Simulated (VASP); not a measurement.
Runs of VASP 6.6.1 on CuPd. The structure is cubic, space group Pm-3m (No. 221). Conventional cell: a = 2.980 Å, b = 2.980 Å, c = 2.980 Å, α = 90.00°, β = 90.00°, γ = 90.00°. Cu (site symmetry m-3m) has 8 Pd at 2.58 Å as nearest neighbours. Pd (site symmetry m-3m) has 8 Cu at 2.58 Å as nearest neighbours. The cell comes from a database or a generator and needn't be the stable form of this composition.

| task | cell | gap on the mesh (eV) | pressure (GPa) |
| --- | --- | --- | --- |
| single point | volume scaled by 0.975 | none | 1.3 |
| electric field gradients | volume scaled by 0.95, PAW files | none | 6.8 |
| single point | as given | none | -3.2 |
| electric field gradients | volume scaled by 0.95, crystal datasets | none | (a) |

Alike in all rows: level PBEsol; potentials or basis VASP PAW PBE potentials, release 64 (Cu, Pd); no spin polarisation; k mesh 12 × 12 × 12; cutoff (eV) 520; smearing fermi-dirac 0.08 eV.

Task: Fill in the values left out.

Result: (a) 6.7.

Caveats: the PAW data sets were made with another functional, which shifts forces and pressure a little.

A k mesh can miss the band edges, and the runs leave out spin-orbit coupling on Pd.

A gap of «none» marks a metal or a gap under the smearing width.

Cost: 4 timed runs behind this (inputs of 2 atoms) took 18 to 25 s of wall time each, on one MPI rank of Intel Xeon Platinum 8488C (Sapphire Rapids). Launch command: `mpirun -np 1 vasp_std > vasp.out`. The hosts were shared with other jobs, which can slow a run.
